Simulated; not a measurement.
# TiPt: how the settings move a single-point run

Question: which choices in the input matter for TiPt?

Program: an electronic-structure code. Level of theory: reference: DFT, LDA, all-electron LAPW, scalar-relativistic. These are calculated values, not measurements.

### 1 The system as given

The structure is cubic, space group Pm-3m (No. 221). Conventional cell: a = 3.192 Å, b = 3.192 Å, c = 3.192 Å, α = 90.00°, β = 90.00°, γ = 90.00°. Ti (site symmetry m-3m) has 8 Pt at 2.76 Å in its first shell of neighbours. Around Pt (site symmetry m-3m) lie 8 Ti at 2.76 Å.

Coordinates:

```
CELL_PARAMETERS angstrom
3.19200 0.00000 0.00000
0.00000 3.19200 0.00000
0.00000 0.00000 3.19200
ATOMIC_POSITIONS crystal
Ti 0.50000 0.50000 0.50000
Pt 0.00000 0.00000 0.00000
```

### 2 Baseline

input.yaml

```yaml
crystal:
  lattice:
    - [3.192, 0.0, 0.0]
    - [0.0, 3.192, 0.0]
    - [0.0, 0.0, 3.192]
  atoms:
    - { symbol: Ti, position: [0.5, 0.5, 0.5] }
    - { symbol: Pt, position: [0.0, 0.0, 0.0] }
kpoints:
  mp_grid: { grid: [10, 10, 10] }
  band_path:
    path:
      - [0.0, 0.0, 0.0]
      - [0.0, 0.5, 0.0]
      - [0.5, 0.5, 0.0]
      - [0.0, 0.0, 0.0]
      - [0.5, 0.5, 0.5]
      - [0.0, 0.5, 0.0]
      - [0.5, 0.5, 0.5]
      - [0.5, 0.5, 0.0]
    npoints: 5
scf:
  occupations: { method: fermi_dirac, width: 0.05 }
hamiltonian:
  xc: lda
  pseudopotentials: { kind: all_electron, lapw: { basis_error: 0.0005 } }
output:
  forces: true
  stress: true
  eigenvalues: true
```

Command:

```bash
$ dft run input.yaml --threads 1 --pin off --max-ram 2048MiB --backend cpu --events-out ev --progress --plain --runs-dir out
```

### 3 Variant: dr2_threshold 1.0e-08, xc revpbe

input.yaml, as its differences from that of step 2:

```diff
@@ -23,4 +23,5 @@
   occupations: { method: fermi_dirac, width: 0.05 }
+  convergence: { dr2_threshold: 1.0e-08 }
 hamiltonian:
-  xc: lda
+  xc: revpbe
   pseudopotentials: { kind: all_electron, lapw: { basis_error: 0.0005 } }
```

What does the calculation give? Wanted: for each run, ending; energy change; pressure; gap; force.

As calculated:

| run | ending | energy change | pressure (GPa) | gap (eV) | force (eV/Å) | cycles | time |
| --- | --- | --- | --- | --- | --- | --- | --- |
| reference | converged | - | -13.3 | 0.00 | 0.00 | 11 | 30 s |
| 1: dr2_threshold 1.0e-08, xc revpbe | converged | not comparable | 0.7 | 0.00 | 0.00 | 11 | 32 s |

Residual by cycle in the longest SCF loop of each run; runs are numbered as in the table. The quantity is the density residual dr2, in eV.

| cycle | reference | run 1 |
| --- | --- | --- |
| 1 | 0.813 | 0.866 |
| 2 | 1.91 | 1.79 |
| 3 | 0.0562 | 0.0396 |
| 4 | 0.00829 | 0.00964 |
| 5 | 0.0092 | 0.0074 |
| 6 | 2.7e-4 | 4.9e-4 |
| 7 | 2.2e-4 | 3.2e-4 |
| 8 | 5.7e-6 | 1.4e-5 |
| 9 | 3.5e-6 | 3.1e-6 |
| 10 | 3.3e-7 | 4.6e-8 |
| 11 | 3.1e-9 | 1.7e-9 |

What this shows: After a change of functional the difference of the totals has no physical meaning; the pressure goes from -13.3 to 0.7 GPa. At this fixed cell a higher pressure means that this functional prefers a larger volume than the reference. The structure is not at rest: the sound run finds -13 GPa, so these are no properties of the relaxed crystal. 

Cost: of two timed runs behind this (inputs of 2 atoms), the shorter took 30 s of wall time and the longer 32 s, on one thread of Arm Neoverse V1. The hosts were shared, and the program was a development build.
